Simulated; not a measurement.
What is wrong with this input? (Mn3Al)

Intended: Mn3Al, PBEsol, plane waves and PAW. The input:

```yaml
crystal:
  lattice:
    - [0.0, 2.858028, 2.858028]
    - [2.858028, 0.0, 2.858028]
    - [2.858028, 2.858028, 0.0]
  atoms:
    - { symbol: Mn, position: [0.75, 0.75, 0.75] }
    - { symbol: Mn, position: [0.25, 0.25, 0.25] }
    - { symbol: Mn, position: [0.0, 0.0, 0.0] }
    - { symbol: Al, position: [0.5, 0.5, 0.5] }
basis:
  ecutwfc: 420
kpoints:
  mp_grid: { grid: [12, 12, 12] }
hamiltonian:
  xc: pbesol
scf:
  occupations: { method: gaussian, width: 0.1 }
  max_iter: 57
output:
  forces: true
  stress: true
  eigenvalues: true
magnetization:
  spin_polarized: true
  initial_magnetization: 8.0
  spin_locking: { lock_magnetization: hard }
```

Command:

```bash
dft run input.yaml --threads 1 --pin off --max-ram 2560MiB --backend cpu --events-out ev --progress --plain --runs-dir out
```

From the log (HF is the Harris–Foulkes energy, dr2 the density residual in eV):

```text
k-points: 72 of 1728
PAW frozen core: Mn, regenerated for the run's functional, and the local potential with it (the file was generated under x = pbe(κ = 0.804, μ = 0.2195), c = pbe(β = 0.0667))
PAW frozen core: Al, regenerated for the run's functional, and the local potential with it (the file was generated under x = pbe(κ = 0.804, μ = 0.2195), c = pbe(β = 0.0667))
Initial density: superposition of atomic densities
Starting moments: Σ|m| = 8 μB on 4 of 4 sites
SCF iter   1: HF=-12126.983946 eV  Δρ=1.08e-1 (↑2.90e-2 ↓1.08e-1) dr2=3.12e0  dr2_m=1.75e0  M=8.000 μB ∫|m|=8.011 μB
spin=Collinear: Kerker preconditioning applied to the charge; magnetization (m = ρ↑ − ρ↓) channel mixes plain (no charge-response kernel on spin).
SCF iter   2: HF=-12126.854540 eV  Δρ=6.50e-2 (↑4.49e-2 ↓6.50e-2) dr2=4.29e-1  dr2_m=1.23e0  M=8.000 μB ∫|m|=8.040 μB
SCF iter   3: HF=-12129.214667 eV  Δρ=2.65e-2 (↑2.65e-2 ↓1.80e-2) dr2=1.57e-1  dr2_m=1.96e-1  M=8.000 μB ∫|m|=8.102 μB
SCF iter   4: HF=-12129.884764 eV  Δρ=1.30e-2 (↑1.30e-2 ↓4.86e-3) dr2=1.37e-1  dr2_m=1.39e-2  M=8.000 μB ∫|m|=8.145 μB
   ...
SCF iter  11: HF=-12129.870815 eV  Δρ=1.32e-5 (↑1.32e-5 ↓5.66e-6) dr2=1.21e-7  dr2_m=7.15e-9  M=8.000 μB ∫|m|=8.150 μB
SCF iter  12: HF=-12129.870815 eV  Δρ=3.41e-6 (↑3.41e-6 ↓2.13e-6) dr2=9.49e-9  dr2_m=6.56e-10  M=8.000 μB ∫|m|=8.150 μB
SCF iter  13: F=-12129.870815 eV  HF=-12129.870815 eV  Δρ=3.65e-6 (↑2.59e-6 ↓3.65e-6) dr2=2.06e-8  dr2_m=1.46e-10  M=8.000 μB ∫|m|=8.150 μB
SCF 1 converged in 13 iterations: F = -12129.870815 eV  dr2 = 2.06e-8
SCF converged after 13 iterations
Stability checked in part: among states of this total moment the steps that led to this state did not find it unstable. No probe was made; neither looks for a lower state of another moment (fixed_total_moment; see scf.lower_state_search)
Magnetization: 8.0000 μB (28.0000 up, 20.0000 down)
Absolute magnetization: 8.1512 μB (∫|ρ↑−ρ↓|, with the PAW one-centre terms)
Per-site moments (μB) at R_I (Å): [(2.6671, 1.0209), (2.6671, 1.0209), (2.3132, 1.0209), (-0.0466, 1.0209)]
Free energy (F): -12129.870815 eV
E sigma→0 (E₀):  -12129.858461 eV
Entropy (-TS):   -0.024708 eV (-6.177 meV/atom)
Fermi energy:    16.599722 (↑ 17.025464, ↓ 16.179037) eV
--- Forces (eV/Å), atoms counted from 1 ---
  atom   1  Mn    -0.00000000    -0.00000000     0.00000000
  atom   2  Mn     0.00000000     0.00000000    -0.00000000
  atom   3  Mn    -0.00000000    -0.00000000    -0.00000000
  atom   4  Al    -0.00000000     0.00000000    -0.00000000
--- Stress (GPa, compression-positive) ---
       17.593181       0.000000       0.000000
        0.000000      17.593181       0.000000
        0.000000      -0.000000      17.593181
  P = ⅓ Tr σ = 17.5932 GPa (175.932 kbar)
```

Problem. The run finished without an error. What is wrong all the same?

Solution. The fault is a total moment locked at a wrong value. The lock holds the cell at a moment that isn't its own. The cure is the lock released.

The change to the input (which also takes the iteration limit of the reference run):

```diff
 crystal:
   atoms:
-    - { symbol: Mn, position: [0.75, 0.75, 0.75] }
-    - { symbol: Mn, position: [0.25, 0.25, 0.25] }
-    - { symbol: Mn, position: [0.0, 0.0, 0.0] }
+    - { symbol: Mn, position: [0.75, 0.75, 0.75], spin: 1.05 }
+    - { symbol: Mn, position: [0.25, 0.25, 0.25], spin: 1.05 }
+    - { symbol: Mn, position: [0.0, 0.0, 0.0], spin: 0.97 }
 scf:
-  max_iter: 57
 magnetization:
-  initial_magnetization: 8.0
-  spin_locking: { lock_magnetization: hard }
```

Result of the mended run: a pressure of -2.70 GPa, no gap, site moments (μB) Mn -1.14 (×2), Mn +2.31. The faulty run's energy lay 342 meV per atom higher. The faulty run also carried warnings: given moment on shells.

The mended run took 110 s on 1 thread of Intel(R) Xeon(R) Platinum 8259CL CPU @ 2.50GHz (Skylake/Cascade Lake), with other jobs on the host, peak memory 0.87 GiB.